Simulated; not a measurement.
GeSe:

```
CELL_PARAMETERS angstrom
0.00000 2.80845 2.80845
2.80845 0.00000 2.80845
2.80845 2.80845 0.00000
ATOMIC_POSITIONS crystal
Se 0.50595 0.49242 0.50622
Ge 0.99848 0.99785 0.99627
```

The cell comes from a database or a generator and needn't be the stable form of this composition.

The cell isn't the ideal one: atoms moved at random.

* Program: an electronic-structure code
* Task: relaxation of the atoms
* Functional: PBE-PBEsol
* Potentials or basis: all-electron PAW datasets made for the crystal
* k mesh: 6 × 6 × 6
* Occupations: methfessel-paxton, width 0.15 eV
* Spin: no spin polarisation

At the start: volume 22.15 Å³/atom.

Task: Where does the relaxation end?

Result: Over 9 steps the energy falls by 9.5 meV/atom; space group R3m (No. 160, to 0.05 Å).

The path:
| step | energy change (eV) | largest force (eV/Å) |
| --- | --- | --- |
| 1 | 0.0000 | 0.0943 |
| 2 | -0.0035 | 0.1273 |
| 3 | -0.0171 | 0.0429 |
| 4 | -0.0176 | 0.0137 |
| 5 | -0.0177 | 0.0280 |
| 6 | -0.0181 | 0.0156 |
| 7 | -0.0188 | 0.0117 |
| 8 | -0.0189 | 0.0061 |
| 9 | -0.0190 | 0.0025 |

Final structure:
```yaml
crystal:
  lattice:
    - [0.00000, 2.80845, 2.80845]
    - [2.80845, 0.00000, 2.80845]
    - [2.80845, 2.80845, 0.00000]
  atoms:
    - { symbol: Se, position: [0.51467, 0.50743, 0.51366] }
    - { symbol: Ge, position: [0.98976, 0.98283, 0.98883] }
```

Timing: the PBE-PBEsol relaxation behind this (2 atoms in its input) took 2.3 min of wall time on one thread of Arm Neoverse V1, with a peak memory of 0.56 GiB. The command was `dft run input.yaml --threads 1 --pin off --max-ram 2560MiB --backend cpu --events-out ev --progress --plain --runs-dir out`. The host was shared, so the time is rough. The program was a development build.
